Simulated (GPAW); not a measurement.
Crystal: W.

```xyz
1
Lattice="0.0000 2.0300 2.0300 2.0300 0.0000 2.0300 2.0300 2.0300 0.0000" Properties=species:S:1:pos:R:3 pbc="T T T"
W     0.0000    0.0000    0.0000
```

This isn't the form of W at room conditions, which is bcc.

```yaml
Program: GPAW 26.7.0
Task: relaxation of cell and atoms
Functional: r2SCAN
Potentials_or_basis: GPAW PAW data sets (gpaw-data 1.2.1)
Cutoff: 600 eV
Basis: pw
k_mesh: 11 × 11 × 11
Occupations: fermi-dirac, width 0.05 eV
Spin: no spin polarisation
```

At the start: pressure -8.2 GPa; volume 16.73 Å³/atom.

Q: How do energy, volume and symmetry change on relaxing?

A: Over 3 steps the energy falls by 13.2 meV/atom and the volume is 16.25 Å³/atom (-2.9 %); space group Fm-3m (No. 225, to 0.05 Å).

The path:
| step | energy change (eV) | largest force (eV/Å) | pressure (GPa) | volume (Å³) |
| --- | --- | --- | --- | --- |
| 1 | 0.0000 | 0.0000 | -8.18 | 16.73 |
| 2 | -0.0126 | 0.0000 | 2.17 | 16.13 |
| 3 | -0.0132 | 0.0000 | -0.08 | 16.25 |

Final structure:
```cif
data_structure
_symmetry_space_group_name_H-M 'P 1'
_symmetry_Int_Tables_number 1
_cell_length_a 2.8431
_cell_length_b 2.8431
_cell_length_c 2.8431
_cell_angle_alpha 60.000
_cell_angle_beta 60.000
_cell_angle_gamma 60.000
_cell_volume 16.25
loop_
_atom_site_label
_atom_site_type_symbol
_atom_site_fract_x
_atom_site_fract_y
_atom_site_fract_z
_atom_site_occupancy
W1 W 0.00000 0.00000 0.00000 1
```

Caveat: the real-space grid changes only in steps as the cell moves; the PAW data sets were made with another functional, which shifts forces and pressure a little.

Timing: the r2SCAN cell relaxation behind this took 2.1 min on one thread of Arm Neoverse V2. The host was shared with other jobs, which can slow a run.
